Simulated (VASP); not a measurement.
CuCl:

```
Cu Cl
1.0
     3.91000    0.00000    0.00000
    -1.95500    3.38616    0.00000
     0.00000    0.00000    6.42000
Cu Cl
2 2
Direct
  0.33333 0.66667 0.00000
  0.66667 0.33333 0.50000
  0.33333 0.66667 0.38500
  0.66667 0.33333 0.88500
```

```yaml
Program: VASP 6.6.1
Task: relaxation of cell and atoms
Functional: LDA
Potentials_or_basis: VASP PAW LDA potentials, release 64 (Cu, Cl)
Cutoff: 600 eV
k_mesh: 9 × 9 × 4
Occupations: gaussian, width 0.03 eV
Spin: no spin polarisation
```

At the start: pressure -8.3 GPa; volume 21.25 Å³/atom.

Problem. How do energy, volume and symmetry change on relaxing?

Solution. Over 15 steps the energy falls by 111.5 meV/atom and the volume is 17.70 Å³/atom (-16.7 %); space group P6_3mc (No. 186, to 0.05 Å).

The path:
```tsv
step	energy change (eV)	largest force (eV/Å)	pressure (GPa)	volume (Å³)
1	0.0000	0.0135	-8.31	85.00
2	-0.4243	0.1822	-1.18	72.15
3	-0.4270	0.2060	0.28	70.88
4	-0.4273	0.2009	0.00	71.15
5	-0.4376	0.1088	0.14	70.91
6	-0.4388	0.0562	0.20	70.79
7	-0.4401	0.0449	-0.03	71.02
8	-0.4414	0.0199	-0.55	71.54
9	-0.4422	0.0204	-0.56	71.48
10	-0.4442	0.0159	-0.33	71.28
11	-0.4460	0.0096	-0.09	70.88
12	-0.4460	0.0097	0.00	70.82
13	-0.4460	0.0085	-0.03	70.84
14	-0.4460	0.0087	-0.04	70.85
15	-0.4460	0.0031	0.02	70.82
```

Final structure:
```
Cu Cl
1.0
     3.66198    0.00000    0.00000
    -1.83099    3.17137    0.00000
     0.00000    0.00000    6.09778
Cu Cl
2 2
Direct
  0.33333 0.66667 0.00864
  0.66667 0.33333 0.50864
  0.33333 0.66667 0.37636
  0.66667 0.33333 0.87636
```

Caveat: the volume moved by over 15 % at a fixed basis, so the end points are rough; the volume moved by -17 % from the deposited cell, more than functionals usually miss.

The LDA cell relaxation behind this (4 atoms in its input) took 11 min (wall time) on one MPI rank of Intel Xeon Platinum 8259CL (Skylake/Cascade Lake). The command was `mpirun -np 1 vasp_std > vasp.out`. The host was shared, so the time is rough.
